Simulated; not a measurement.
Relaxed bulk TaAs2:

Space group C2/m (No. 12). a = 9.333 Å, b = 3.369 Å, c = 7.747 Å, α = 90.00°, β = 119.66°, γ = 90.00°
| atom | site | symmetry | x | y | z |
| --- | --- | --- | --- | --- | --- |
| Ta | 4i | m | 0.3430 | 0.5000 | 0.8047 |
| As | 4i | m | 0.1403 | 0.0000 | 0.5274 |
| As | 4i | m | 0.0945 | 0.5000 | 0.8914 |

Miller indices refer to the conventional cell of C2/m (No. 12), a = 9.333 Å, b = 3.369 Å, c = 7.747 Å, α = 90.00°, β = 119.66°, γ = 90.00°.

Consider the (001) slab of 12 planes, 11.6 Å thick with 15 Å of vacuum as cut; outer planes Ta (top) and As (bottom), all atoms relaxed.

All numbers below come from DFT PBEsol, scalar-relativistic, plane waves, PAW. Cutoff 420 eV; k points 11×8×1 on the computed 12-atom cell (Γ-centred); Gaussian smearing, width 0.10 eV; no spin polarisation. A dipole correction removes the field between periodic images along c.

Problem. Give the surface energy (mean of both faces).

Solution. 1.94 J/m².

Problem. Predict the work function.

Solution. 3.65 eV (top), 4.89 eV (bottom).

Problem. Give the dipole of the slab along +c, per cell.

Solution. 0.11 e·Å.

Problem. The top two planes lie 0.583 Å apart in the bulk. How does relaxation change this?

Solution. The spacing becomes -0.028 Å (-104.8 %).

Spin-orbit coupling is left out, which matters for the bands of heavy elements.

Wall times, where recorded: PBEsol single point (2 runs, 6 to 12 atoms), 69 s to 4.6 min each on one thread; PBEsol cell relaxation (6 atoms), 4 min on 2 threads; PBEsol relaxation (12 atoms), 43 min on one thread. They ran on various Arm Neoverse and Intel Xeon processors. This isn't a like-for-like benchmark. The hosts were shared with other jobs. The program was a development build.
